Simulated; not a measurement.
# Zone-centre phonons of BaGe: input and output

The calculation used DFT PBE, scalar-relativistic, plane waves, PAW.

It can be run as:
```bash
dft run input.yaml --threads 2 --pin off --backend cpu --events-out ev --progress --plain --runs-dir out  # memory cap (--max-ram) not shown
```

Input (bare energies are in eV):
```yaml
crystal:
  lattice:
    - [2.5317865179, -6.1263282419, 0.0]
    - [2.5317865179, 6.1263282419, 0.0]
    - [0.0, 0.0, 4.3277208009]
  atoms:
    - { symbol: Ba, position: [0.8623793701, 0.1376206299, 0.75] }
    - { symbol: Ba, position: [0.1376206299, 0.8623793701, 0.25] }
    - { symbol: Ge, position: [0.564191744, 0.435808256, 0.75] }
    - { symbol: Ge, position: [0.435808256, 0.564191744, 0.25] }
basis:
  ecutwfc: 420
kpoints:
  mp_grid: { grid: [10, 10, 10] }
hamiltonian:
  xc: pbe
scf:
  occupations: { method: fermi_dirac, width: 0.15 }
output:
  eigenvalues: true
phonons:
  method: dfpt
  eigenvectors: true
```

Results section of the output:
```
--- Phonons (Γ-DFPT): 6 representative perturbations + reference, on 186 of 1000 k-points (Σ response iterations 18) ---
  k mesh reduced under 4 symmetry operations, with k and −k counted as one. Each operation leaves every solved displacement unchanged or reverses it
  ASR residual: 1.751e-4 → 0.000e0 eV/Å²; symmetrization residual: 8.397e-6 eV/Å²
  ASR residual per site (eV/Å²): 1.68e-4 1.68e-4 1.75e-4 1.75e-4
  Γ frequencies (cm⁻¹): 0.00 0.00 0.00 69.44 73.90 87.01 94.48 99.34 102.87 113.07 168.36 177.41
  non-analytic LO–TO correction: not included (Born effective charges unavailable; polar crystals: no LO–TO splitting at Γ)
```

In a metal, frequencies and elastic constants depend on the k mesh and the smearing, soft modes and shear constants most.

Timing: the PBE phonon run behind this needed 3.3 min of wall time on 2 threads (processor not recorded). The program was a development build.
